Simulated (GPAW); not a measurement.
# GaN: equation of state with optB88-vdW

The system is GaN.

```
Ga N
1.0
     0.00000    2.25350    2.25350
     2.25350    0.00000    2.25350
     2.25350    2.25350    0.00000
Ga N
1 1
Direct
  0.00000 0.00000 0.00000
  0.75000 0.75000 0.75000
```

The cell is a database's computed one.

| Property | Result |
| --- | --- |
| Program | GPAW 26.7.0 |
| Task | equation of state |
| Functional | optB88-vdW |
| Potentials or basis | GPAW PAW data sets (gpaw-data 1.2.1) |
| Cutoff | 800 eV |
| Basis | pw |
| k mesh | 10 × 10 × 10 |
| Occupations | fermi-dirac, width 0.05 eV |
| Spin | no spin polarisation |

| Property | Result |
| --- | --- |
| Equilibrium volume | 12.15 Å³/atom (rough: see the caveat) |
| Bulk modulus | 179 GPa (rough) |

Energy against volume, from the lowest point:
```tsv
volume (Å³/atom)	energy (meV/atom)
10.757	113.87
10.986	76.20
11.215	47.23
11.444	25.92
11.673	11.47
11.902	2.74
12.131	0.00
```

It took 98 s on 1 thread of Arm Neoverse V1 (shared host), peak memory 0.2 GiB.

Caveat: the data sets keep Ga 3d, Li 1s and Be 1s frozen, and some such compounds lay over 1.5 % in volume off other programs; the minimum lies near or beyond the end of the volumes run; the PAW data sets were made with another functional, which shifts forces and pressure a little.
